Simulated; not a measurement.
Relaxing BeNi

Level of theory: DFT PBE, scalar-relativistic, plane waves, PAW. Cutoff 420 eV, Γ-centred k mesh, Gaussian smearing, no spin polarisation in the final step.

The start is a database structure of BeNi, space group Pm-3m (No. 221).

```
Be Ni
1.0
     2.58700    0.00000    0.00000
     0.00000    2.58700    0.00000
     0.00000    0.00000    2.58700
Be Ni
1 1
Direct
  0.00000 0.00000 0.00000
  0.50000 0.50000 0.50000
```

Steps on the 6×6×6 mesh (2 atoms). 4 of 4 steps are shown, and the free energy counts from the last. Trial steps that were taken back and renewals of the plane-wave basis can be among the rows.

```csv
step,ΔF (meV/atom),V (Å³/atom),P (GPa)
1,4.0,8.66,5.34
2,1.2,8.77,2.81
3,0.1,8.90,0.12
4,0.0,8.90,0.11
```

A final relaxation ran on a 22×22×22 mesh. The relaxed crystal, Pm-3m (No. 221):

```cif
data_structure
_symmetry_space_group_name_H-M 'Pm-3m'
_symmetry_Int_Tables_number 221
_cell_length_a 2.6112
_cell_length_b 2.6112
_cell_length_c 2.6112
_cell_angle_alpha 90.000
_cell_angle_beta 90.000
_cell_angle_gamma 90.000
_cell_volume 17.80
loop_
_atom_site_label
_atom_site_type_symbol
_atom_site_symmetry_multiplicity
_atom_site_Wyckoff_symbol
_atom_site_fract_x
_atom_site_fract_y
_atom_site_fract_z
_atom_site_occupancy
Be1 Be 1 a 0.00000 0.00000 0.00000 1
Ni1 Ni 1 b 0.50000 0.50000 0.50000 1
```

```yaml
Volume_per_atom: 8.90 Å³
Density: 6.31 g/cm³
Energy_over_the_elements: -0.46 eV/atom
Gap_on_the_22×22×22_mesh: 0 eV (a metal)
```

Energies over the elements count from the elements' standard structures at the same level, with no empirical corrections.

The final run used a 22×22×22 mesh on its 2-atom cell and 0.10 eV smearing. The k mesh leaves about 4 meV/atom of noise in metals.

Symmetry constrained the relaxation, so the result can be a saddle point.

Cost: 3 runs of about 0.27 core-minutes in all, on Intel Xeon 6975P-C (Granite Rapids) (shared hosts).